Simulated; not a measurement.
Zone-centre phonons of SnS at 25 GPa: input and output

Computed with an electronic-structure code, DFT PBE+D3(BJ), scalar-relativistic, plane waves, PAW.

Launched with:
```bash
dft run input.yaml --threads 2 --pin off --max-ram 7168MiB --backend cpu --events-out ev --progress --plain --runs-dir out
```

Input (bare energies are in eV):
```yaml
crystal:
  lattice:
    - [1.8866811809, -5.063136227, 0.0]
    - [1.8866811809, 5.063136227, 0.0]
    - [0.0, 0.0, 3.7163784708]
  atoms:
    - { symbol: Sn, position: [0.8846149686, 0.1153850314, 0.25] }
    - { symbol: Sn, position: [0.1153850314, 0.8846149686, 0.75] }
    - { symbol: S, position: [0.6374524661, 0.3625475339, 0.25] }
    - { symbol: S, position: [0.3625475339, 0.6374524661, 0.75] }
basis:
  ecutwfc: 420
kpoints:
  mp_grid: { grid: [12, 12, 12] }
hamiltonian:
  xc: pbe
  dispersion: d3bj
scf:
  occupations: { method: gaussian, width: 0.02 }
output:
  eigenvalues: true
phonons:
  method: dfpt
  eigenvectors: true
```

The end of the output:
```
--- Phonons (Γ-DFPT): 6 representative perturbations + reference, on 301 of 1728 k-points (Σ response iterations 18) ---
  k mesh reduced under 4 symmetry operations, with k and −k counted as one. Each operation leaves every solved displacement unchanged or reverses it
  ASR residual: 1.648e-5 → 0.000e0 eV/Å²; symmetrization residual: 6.737e-7 eV/Å²
  pairwise dispersion correction: d3bj (s6 = 1.0, s8 = 0.7875, a1 = 0.4289, a2_bohr = 4.4407), with the weights of each atom's references fixed at the reference crystal's, and the forces and stress that the weights' published response gives ...
  ASR residual per site (eV/Å²): 1.65e-5 1.65e-5 1.57e-5 1.57e-5
  Γ frequencies (cm⁻¹): 0.00 0.00 0.00 42.34 101.74 146.60 148.89 204.87 229.84 281.59 282.42 338.23
  non-analytic LO–TO correction: not included (Born effective charges unavailable; polar crystals: no LO–TO splitting at Γ)
```

It took 60 s on 2 threads of AMD EPYC 9R45 96-Core Processor (Zen 5) (shared host), peak memory 2.1 GiB.

In a metal, frequencies and elastic constants depend on the k mesh and the smearing, soft modes and shear constants most. Spin–orbit coupling is left out, which matters for heavy elements. Other phases may be more stable at this pressure. A semilocal functional can close a gap that the real compound has.

This form isn't the usual stable structure of the compound at low pressure, though it has been observed.